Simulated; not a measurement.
MnIr under changes of volume

One of the cells (12.627 Å³/atom); the others are scaled copies at fixed shape and fractional positions:

```
Ir Mn
1.0
     1.31571    0.75962    4.21141
    -1.31571    0.75962    4.21141
     0.00000   -1.51925    4.21141
Ir Mn
1 1
Direct
  0.00000 0.00000 0.00000
  0.50000 0.50000 0.50000
```

The cell comes from a database or a generator and needn't be the stable form of this composition.

| Item | Value |
| --- | --- |
| Program | unnamed code |
| Functional | r2SCAN |
| Potentials or basis | all-electron LAPW, scalar-relativistic |
| Cutoff | 305 eV (chosen from the basis error) |
| Basis error allowed | 0.001 eV/atom |
| k mesh | 12 × 12 × 12 |
| Occupations | fermi-dirac, width 0.05 eV |
| Spin | collinear spin, ferromagnetic start |
| Starting moments | [0.6, 4.0] μB |

| volume (Å³/atom) | energy over the lowest point (meV/atom) | pressure (GPa) | moment (μB per cell) |
| --- | --- | --- | --- |
| 12.112 | ? | ? | ? |
| 12.369 | 126.53 | 36.5 | 3.20 |
| 12.627 | 73.43 | 29.5 | 3.28 |
| 12.885 | 31.42 | 22.8 | 3.32 |
| 13.143 | 0.00 | 16.6 | 3.36 |

Question: What does the run at 12.112 Å³/atom give?

Answer: Energy over the lowest point 191.30 meV/atom; pressure 43.9 GPa; moment 3.10 μB per cell.

Worked out: A Birch-Murnaghan fit of order 2 (a polynomial in V^(-2/3)) to the other rows has no minimum within the range. It gives 191.97 meV/atom at 12.112 Å³/atom, against the run's 191.30, and -dE/dV = 44.9 GPa, against 43.9. A parabola through the other rows of the moment, of slope 0.395 μB per Å³/atom there, extrapolates to 3.11 μB, against the run's 3.10.

Energies are extrapolated to zero smearing.

Run times: 5 timed runs behind this (r2SCAN single point; inputs of 2 atoms) took 2.4 to 6.9 min of wall time each (median 2.6 min), on 2 threads of Arm Neoverse V1. Launch command: `dft run input.yaml --threads 2 --pin off --max-ram 6144MiB --backend cpu --events-out ev --progress --plain --runs-dir out`. The hosts were shared, so the times are rough. The program was a development build.
